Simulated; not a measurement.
# Rigid cleavage in Ta3Ru

Level of theory: DFT PBEsol, scalar-relativistic, plane waves, PAW. The runs took a 420 eV cutoff, a Γ-centred 17×17×3 mesh and Gaussian smearing (0.15 eV). Spin–orbit coupling is left out, which can shift energies with elements as heavy as these. No spin polarisation. Energies are free energies at this smearing, counted from the undisturbed cell; pressure is positive in compression.

Reference structure (relaxed at this level; with this scan's settings it stands at 0.1 GPa; it needn't be the usual structure):

```xyz
8
Lattice="-1.6346 2.3180 0.0000 -1.6346 -2.3180 0.0000 0.0000 0.0000 17.4915" Properties=species:S:1:pos:R:3 pbc="T T T"
Ta   -1.6346    0.0000    3.4577
Ta   -1.6346    0.0000   12.2034
Ta    0.0000    0.0000    1.1527
Ta    0.0000    0.0000    9.8985
Ta   -1.6346    0.0000   16.3393
Ta   -1.6346    0.0000    7.5935
Ru    0.0000    0.0000   14.2714
Ru    0.0000    0.0000    5.5256
```

The cut lies on the cell's a–b face, a (0 0 1) plane (indices in the standard cell, whose axes needn't be the Cartesian ones shown) of area 7.58 Å², between layers 2.30 Å apart. Vector c is lengthened by d along the normal with the atoms' Cartesian places fixed: one unrelaxed cut a cell. The cell is metallic on the mesh throughout.

```csv
d (Å),energy (J/m²),traction dE/dd (GPa)
-0.30,0.78,-59.6
0.00,0.00,-0.2
0.25,?,?
0.50,1.02,32.9
1.00,2.73,32.4
1.50,4.09,21.6
2.00,?,?
3.00,5.65,3.6
6.00,5.87,0.0
```

(1) Give the withheld values.

Results:

(1) energy (J/m²) at d (Å) = 0.25: 0.31; traction dE/dd (GPa) at d (Å) = 0.25: 22.3; energy (J/m²) at d (Å) = 2.00: 4.93; traction dE/dd (GPa) at d (Å) = 2.00: 12.4.

Cost: 9 runs of about 11 core-minutes in all, on Intel Xeon 6975P-C (Granite Rapids) (shared hosts).